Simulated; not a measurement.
Input file:

```yaml
crystal:
  lattice:
    - [2.0188599039, 1.165589309, 7.0598215774]
    - [-2.0188599039, 1.165589309, 7.0598215774]
    - [0.0, -2.331178618, 7.0598215774]
  atoms:
    - { symbol: Na, position: [0.5, 0.5, 0.5] }
    - { symbol: In, position: [0.0, 0.0, 0.0] }
    - { symbol: Se, position: [0.2597899717, 0.2597899717, 0.2597899717] }
    - { symbol: Se, position: [0.7402100283, 0.7402100283, 0.7402100283] }
basis:
  ecutwfc: 420
kpoints:
  mp_grid: { grid: [9, 9, 9] }
hamiltonian:
  xc: pbe
  dispersion: d3bj
scf:
  occupations: { method: gaussian, width: 0.02 }
output:
  forces: true
  stress: true
  eigenvalues: true
relax:
  adjacent_minimum: "off"
  f_tol: 0.005
  max_steps: 50
  cell: { stress_tol: 0.05 }
```

It can be run as
```bash
dft run input.yaml --threads 1 --pin off --backend cpu --events-out ev --progress --plain --runs-dir out  # memory cap (--max-ram) not shown
```

Method: DFT PBE+D3(BJ), scalar-relativistic, plane waves, PAW.

From the run's log, abridged (iterations and final results):

```
SCF iter   1: F=—  HF=-18026.881140 eV  |F-HF|=—  |Δ(HF+E_count)|=         —  Δρ=1.07e-3  dr2=1.46e-3  ethr=1.77e-3  ⟨swp⟩=6.6  Hψ=11112  notcnv=0
SCF iter   2: F=—  HF=-18026.879173 eV  |F-HF|=—  |Δ(HF+E_count)|=   1.97e-3  Δρ=5.85e-4  dr2=3.87e-4  ethr=2.71e-6  ⟨swp⟩=2.5  Hψ=6197  notcnv=0  defer=98
SCF iter   3: F=—  HF=-18026.879168 eV  |F-HF|=—  |Δ(HF+E_count)|=   4.31e-6  Δρ=1.81e-4  dr2=3.42e-5  ethr=7.17e-7  ⟨swp⟩=2.0  Hψ=3802  notcnv=0  defer=98
SCF iter   4: F=—  HF=-18026.879173 eV  |F-HF|=—  |Δ(HF+E_count)|=   4.80e-6  Δρ=8.84e-5  dr2=7.38e-6  ethr=6.34e-8  ⟨swp⟩=2.0  Hψ=4907  notcnv=0  defer=98
SCF iter   5: F=—  HF=-18026.879176 eV  |F-HF|=—  |Δ(HF+E_count)|=   2.91e-6  Δρ=3.32e-5  dr2=1.13e-6  ethr=1.37e-8  ⟨swp⟩=2.0  Hψ=3796  notcnv=0  defer=98
SCF iter   6: F=-18026.879176 eV  HF=-18026.879176 eV  |F-HF|=1.49e-8  |Δ(HF+E_count)|=   1.54e-7  Δρ=8.96e-6  dr2=6.42e-8  ethr=1.85e-10  ⟨swp⟩=7.1  Hψ=13844  notcnv=0
SCF 1 converged in 6 iterations: F = -18026.879176 eV  dr2 = 6.42e-8
relax step   1: F+E_penalty+E_count = -18026.87917608 eV  Δ(F+E_penalty+E_count) = +0.000e0 eV  max|allowed force component| = 7.466e-3 eV/Å  Δτ_max = 0.0000 Å  P = -2.075 GPa  Ω = 99.677 Å³  (6 SCF iters, dr2 threshold 1.00e-7 eV, accepted)
Crystal: 4 atoms, lattice volume = 94.415 Å³
Basis set: ecut = 420 eV, 1853 PW (Γ), FFT grids on a1−a3, a2−a3, a3, exchange–correlation on 54×54×100 points (8 copies of the dense FFT grid, shifted against one another)
Initial density: handed on by an earlier stage of this run
Initial wavefunctions: those handed on with the density
SCF iter   1: F=—  HF=-18026.909047 eV  |F-HF|=—  |Δ(HF+E_count)|=         —  Δρ=2.00e-3  dr2=7.61e-3  ethr=1.44e-5  ⟨swp⟩=2.7  Hψ=14109  notcnv=0
SCF iter   2: F=—  HF=-18026.907051 eV  |F-HF|=—  |Δ(HF+E_count)|=   2.00e-3  Δρ=9.69e-4  dr2=1.29e-3  ethr=1.41e-5  ⟨swp⟩=2.3  Hψ=4507  notcnv=0
SCF iter   3: F=—  HF=-18026.906728 eV  |F-HF|=—  |Δ(HF+E_count)|=   3.23e-4  Δρ=3.13e-4  dr2=1.23e-4  ethr=2.40e-6  ⟨swp⟩=2.1  Hψ=3700  notcnv=0
SCF iter   4: F=—  HF=-18026.906718 eV  |F-HF|=—  |Δ(HF+E_count)|=   1.01e-5  Δρ=7.28e-5  dr2=5.74e-6  ethr=2.28e-7  ⟨swp⟩=2.0  Hψ=4155  notcnv=0
SCF iter   5: F=—  HF=-18026.906720 eV  |F-HF|=—  |Δ(HF+E_count)|=   2.47e-6  Δρ=2.53e-5  dr2=7.51e-7  ethr=1.06e-8  ⟨swp⟩=2.0  Hψ=5100  notcnv=0
SCF iter   6: F=-18026.906721 eV  HF=-18026.906721 eV  |F-HF|=3.20e-8  |Δ(HF+E_count)|=   1.48e-7  Δρ=7.61e-6  dr2=4.91e-8  ethr=7.41e-10  ⟨swp⟩=5.4  Hψ=12276  notcnv=0
SCF 2 converged in 6 iterations: F = -18026.906721 eV  dr2 = 4.91e-8
relax step   2: F+E_penalty+E_count = -18026.90672065 eV  Δ(F+E_penalty+E_count) = -2.754e-2 eV  max|allowed force component| = 2.376e-1 eV/Å  Δτ_max = 0.0039 Å  P = +0.615 GPa  Ω = 94.415 Å³  energy of the carried Pulay correction = +7.502e-4 eV  (6 SCF iters, dr2 threshold 4.00e-7 eV, accepted)
Crystal: 4 atoms, lattice volume = 94.169 Å³
Basis set: ecut = 420 eV, 1847 PW (Γ), FFT grids on a1−a3, a2−a3, a3, exchange–correlation on 54×54×100 points (8 copies of the dense FFT grid, shifted against one another)
SCF iter   1: F=—  HF=-18026.914164 eV  |F-HF|=—  |Δ(HF+E_count)|=         —  Δρ=2.92e-3  dr2=5.37e-3  ethr=9.76e-6  ⟨swp⟩=2.2  Hψ=12947  notcnv=0
SCF iter   2: F=—  HF=-18026.912698 eV  |F-HF|=—  |Δ(HF+E_count)|=   1.47e-3  Δρ=1.33e-3  dr2=7.60e-4  ethr=9.76e-6  ⟨swp⟩=2.0  Hψ=3752  notcnv=0
SCF iter   3: F=—  HF=-18026.912545 eV  |F-HF|=—  |Δ(HF+E_count)|=   1.53e-4  Δρ=3.10e-4  dr2=4.56e-5  ethr=1.41e-6  ⟨swp⟩=2.1  Hψ=4400  notcnv=0
SCF iter   4: F=—  HF=-18026.912557 eV  |F-HF|=—  |Δ(HF+E_count)|=   1.19e-5  Δρ=6.72e-5  dr2=3.34e-6  ethr=8.45e-8  ⟨swp⟩=2.0  Hψ=5015  notcnv=0
SCF iter   5: F=—  HF=-18026.912556 eV  |F-HF|=—  |Δ(HF+E_count)|=   2.70e-7  Δρ=2.42e-5  dr2=4.84e-7  ethr=7.41e-10  ⟨swp⟩=6.9  Hψ=12930  notcnv=0
SCF iter   6: F=-18026.912556 eV  HF=-18026.912556 eV  |F-HF|=1.65e-8  |Δ(HF+E_count)|=   8.12e-8  Δρ=6.20e-6  dr2=4.56e-8  ethr=7.41e-10  ⟨swp⟩=5.0  Hψ=11687  notcnv=0
SCF 3 converged in 6 iterations: F = -18026.912556 eV  dr2 = 4.56e-8
relax step   3: F+E_penalty+E_count = -18026.91255642 eV  Δ(F+E_penalty+E_count) = -5.836e-3 eV  max|allowed force component| = 1.226e-1 eV/Å  Δτ_max = 0.0460 Å  P = -0.069 GPa  Ω = 94.169 Å³  energy of the carried Pulay correction = +7.863e-4 eV  (6 SCF iters, dr2 threshold 4.00e-7 eV, accepted)
Crystal: 4 atoms, lattice volume = 94.542 Å³
Basis set: ecut = 420 eV, 1835 PW (Γ), FFT grids on a1−a3, a2−a3, a3, exchange–correlation on 54×54×100 points (8 copies of the dense FFT grid, shifted against one another)
SCF iter   1: F=—  HF=-18026.915781 eV  |F-HF|=—  |Δ(HF+E_count)|=         —  Δρ=9.16e-4  dr2=7.76e-4  ethr=1.35e-6  ⟨swp⟩=3.0  Hψ=14194  notcnv=0
SCF iter   2: F=—  HF=-18026.915598 eV  |F-HF|=—  |Δ(HF+E_count)|=   1.83e-4  Δρ=4.47e-4  dr2=1.52e-4  ethr=1.35e-6  ⟨swp⟩=2.0  Hψ=3478  notcnv=0
SCF iter   3: F=—  HF=-18026.915566 eV  |F-HF|=—  |Δ(HF+E_count)|=   3.18e-5  Δρ=1.13e-4  dr2=1.55e-5  ethr=2.81e-7  ⟨swp⟩=2.0  Hψ=3422  notcnv=0
SCF iter   4: F=—  HF=-18026.915567 eV  |F-HF|=—  |Δ(HF+E_count)|=   8.35e-7  Δρ=3.21e-5  dr2=1.34e-6  ethr=2.88e-8  ⟨swp⟩=2.0  Hψ=5015  notcnv=0
SCF iter   5: F=-18026.915567 eV  HF=-18026.915567 eV  |F-HF|=7.78e-8  |Δ(HF+E_count)|=   2.45e-7  Δρ=1.43e-5  dr2=2.34e-7  ethr=7.41e-10  ⟨swp⟩=5.3  Hψ=12214  notcnv=0
SCF 4 converged in 5 iterations: F = -18026.915567 eV  dr2 = 2.34e-7
relax step   4: F+E_penalty+E_count = -18026.91556673 eV  Δ(F+E_penalty+E_count) = -3.010e-3 eV  max|allowed force component| = 2.289e-5 eV/Å  Δτ_max = 0.0129 Å  P = -0.083 GPa  Ω = 94.542 Å³  energy of the carried Pulay correction = +7.316e-4 eV  (5 SCF iters, dr2 threshold 4.00e-7 eV, accepted)
Crystal: 4 atoms, lattice volume = 94.378 Å³
SCF iter   1: F=—  HF=-18026.915660 eV  |F-HF|=—  |Δ(HF+E_count)|=         —  Δρ=8.48e-5  dr2=6.16e-6  ethr=1.66e-8  ⟨swp⟩=3.5  Hψ=14933  notcnv=0
SCF iter   2: F=—  HF=-18026.915651 eV  |F-HF|=—  |Δ(HF+E_count)|=   8.15e-6  Δρ=4.30e-5  dr2=1.60e-6  ethr=1.14e-8  ⟨swp⟩=2.1  Hψ=3312  notcnv=0
SCF iter   3: F=—  HF=-18026.915651 eV  |F-HF|=—  |Δ(HF+E_count)|=   3.41e-7  Δρ=8.44e-6  dr2=8.21e-8  ethr=2.97e-9  ⟨swp⟩=2.6  Hψ=3906  notcnv=0
SCF iter   4: F=-18026.915651 eV  HF=-18026.915651 eV  |F-HF|=1.23e-9  |Δ(HF+E_count)|=   8.69e-9  Δρ=3.02e-6  dr2=8.59e-9  ethr=5.58e-11  ⟨swp⟩=4.0  Hψ=9998  notcnv=0
SCF 5 converged in 4 iterations: F = -18026.915651 eV  dr2 = 8.59e-9
relax step   5: F+E_penalty+E_count = -18026.91565115 eV  Δ(F+E_penalty+E_count) = -8.442e-5 eV  max|allowed force component| = 4.869e-4 eV/Å  Δτ_max = 0.0006 Å  P = +0.004 GPa  Ω = 94.378 Å³  energy of the carried Pulay correction = +7.556e-4 eV  (4 SCF iters, dr2 threshold 3.01e-8 eV, accepted)
Initial wavefunctions: pseudopotential atomic-orbital guess (no wavefunctions were taken with the density)
SCF iter   1: F=—  HF=-18026.914863 eV  |F-HF|=—  |Δ(HF+E_count)|=         —  Δρ=6.63e-5  dr2=7.20e-7  ethr=2.10e-7  ⟨swp⟩=3.0  Hψ=17902  notcnv=0
SCF iter   2: F=—  HF=-18026.914853 eV  |F-HF|=—  |Δ(HF+E_count)|=   9.90e-6  Δρ=3.27e-5  dr2=1.75e-7  ethr=1.33e-9  ⟨swp⟩=2.1  Hψ=5013  notcnv=0
SCF iter   3: F=—  HF=-18026.914853 eV  |F-HF|=—  |Δ(HF+E_count)|=   2.21e-7  Δρ=7.51e-6  dr2=1.42e-8  ethr=3.24e-10  ⟨swp⟩=2.0  Hψ=3763  notcnv=0
SCF iter   4: F=—  HF=-18026.914853 eV  |F-HF|=—  |Δ(HF+E_count)|=   1.18e-8  Δρ=7.34e-7  dr2=5.22e-10  ethr=2.63e-11  ⟨swp⟩=2.0  Hψ=5015  notcnv=0
SCF iter   5: F=—  HF=-18026.914853 eV  |F-HF|=—  |Δ(HF+E_count)|=  3.71e-10  Δρ=2.23e-7  dr2=4.54e-11  ethr=1.00e-12  ⟨swp⟩=2.0  Hψ=5015  notcnv=0
SCF iter   6: F=-18026.914853 eV  HF=-18026.914853 eV  |F-HF|=1.09e-11  |Δ(HF+E_count)|=  4.00e-11  Δρ=7.49e-8  dr2=8.35e-12  ethr=1.00e-12  ⟨swp⟩=4.0  Hψ=8581  notcnv=0
SCF 6 converged in 6 iterations: F = -18026.914853 eV  dr2 = 8.35e-12
SCF converged after 6 iterations
Free energy (F): -18026.914853 eV
Harris-Foulkes:  -18026.914853 eV  (|F-HF|=1.09e-11)
Internal energy: -18026.914853 eV  (E = F + TS)
E sigma→0 (E₀):  -18026.914853 eV
Fermi energy:    7.679776 eV
--- Per-component energies (eV) ---
  E_band       = -993.756916
  E_kinetic    = 603.943895
  E_local      = -7331.254444  (includes V_loc(G=0)·N_el)
  E_nonlocal   = -708.580443
  E_hartree    = 3348.551967
  E_xc         = -463.463034
  E_vxc        = -346.991098  (∫ρ·V_xc dr)
  E_paw        = -8242.663448  (= ΣΔE_a)
  E_vpaw       = 92.022483  (= ΣTr[D̂ρ^β])
  E_aug_tail   = -0.001172  (compensation charges beyond the density's cutoff)
  E_ewald      = -5232.130130
  E_disp       = -1.318044  (pairwise vdW)
  E_smearing   =  0.000000  (= −TS)
--- Forces (eV/Å), atoms counted from 1 ---
  atom   1  Na     0.00000000     0.00000000     0.00000000
  atom   2  In     0.00000000     0.00000000     0.00000000
  atom   3  Se     0.00000000     0.00000000    -0.00079099
  atom   4  Se     0.00000000     0.00000000     0.00079099
--- Stress (GPa, compression-positive) ---
        0.006172       0.000000       0.000000
        0.000000       0.006172       0.000000
        0.000000       0.000000       0.007625
  P = ⅓ Tr σ = 0.0067 GPa (0.067 kbar)
--- Band table (eV; the first three rows and the last of 85) ---
  k-point 0: bands = ["-43.9401", "-39.2196", "-39.2196", "-39.2196", "-39.2196", "-39.2040", "-39.2040", "-39.2037", "-39.2037", "-39.1961", "-39.1960", "-15.8664", "-15.8558", "-15.8558", "-6.7985", "-6.7985", "-6.7473", "-6.7035", "-6.7035", "-5.6710", "-4.6467", "2.2958", "6.6956", "6.7965", "6.7965", "6.9503", "6.9503", "8.2880", "10.5286", "12.6097", "12.6097", "13.9241", "15.5588"]
  k-point 1: bands = ["-43.9400", "-39.2196", "-39.2196", "-39.2196", "-39.2196", "-39.2040", "-39.2040", "-39.2038", "-39.2037", "-39.1961", "-39.1960", "-15.8659", "-15.8578", "-15.8562", "-6.8380", "-6.7918", "-6.7394", "-6.7111", "-6.7022", "-5.5805", "-4.5486", "2.3609", "5.8268", "6.3988", "6.4938", "6.6691", "7.0133", "9.1430", "11.1189", "12.0085", "12.8891", "14.3724", "14.9151"]
  k-point 2: bands = ["-43.9399", "-39.2196", "-39.2196", "-39.2195", "-39.2195", "-39.2040", "-39.2040", "-39.2038", "-39.2038", "-39.1960", "-39.1959", "-15.8646", "-15.8630", "-15.8574", "-6.9365", "-6.7786", "-6.7311", "-6.7113", "-6.6949", "-5.3195", "-4.3160", "2.4509", "4.6549", "5.3669", "6.0237", "6.5638", "6.9353", "9.7450", "11.2058", "12.7232", "13.4590", "13.8930", "14.7858"]
  k-point 84: bands = ["-43.9400", "-39.2196", "-39.2196", "-39.2196", "-39.2196", "-39.2040", "-39.2040", "-39.2038", "-39.2038", "-39.1961", "-39.1960", "-15.8659", "-15.8578", "-15.8562", "-6.8392", "-6.7918", "-6.7395", "-6.7113", "-6.7022", "-5.4754", "-4.7044", "2.8661", "5.1884", "6.0443", "6.4319", "6.6125", "7.0854", "9.9866", "11.1957", "12.5387", "12.9226", "13.4080", "14.7107"]
--- Relaxed structure (5 steps of the walk, 5 accepted, 1 SCFs on fresh bases) ---
  F+E_penalty+E_count = -18026.91485314 eV   max|allowed force component| = 7.910e-4 eV/Å   (the final SCF, on the basis selected at the relaxed cell)
  cell:  # Å, volume = 94.3785 Å³
    - [1.98954356, 1.14866351, 6.88296364]
    - [-1.98954356, 1.14866351, 6.88296364]
    - [0.0, -2.29732702, 6.88296364]
  atoms:
    - { symbol: Na, position: [0.49999999, 0.49999999, 0.49999999] }
    - { symbol: In, position: [0.0, 0.0, 0.0] }
    - { symbol: Se, position: [0.25801688, 0.25801688, 0.25801688] }
    - { symbol: Se, position: [0.74198311, 0.74198311, 0.74198311] }
```

The relaxation met its thresholds.

Timing: the PBE+D3(BJ) cell relaxation behind this (4 atoms in its input) needed 86 s (wall time) on one thread (processor not recorded). The program was a development build.
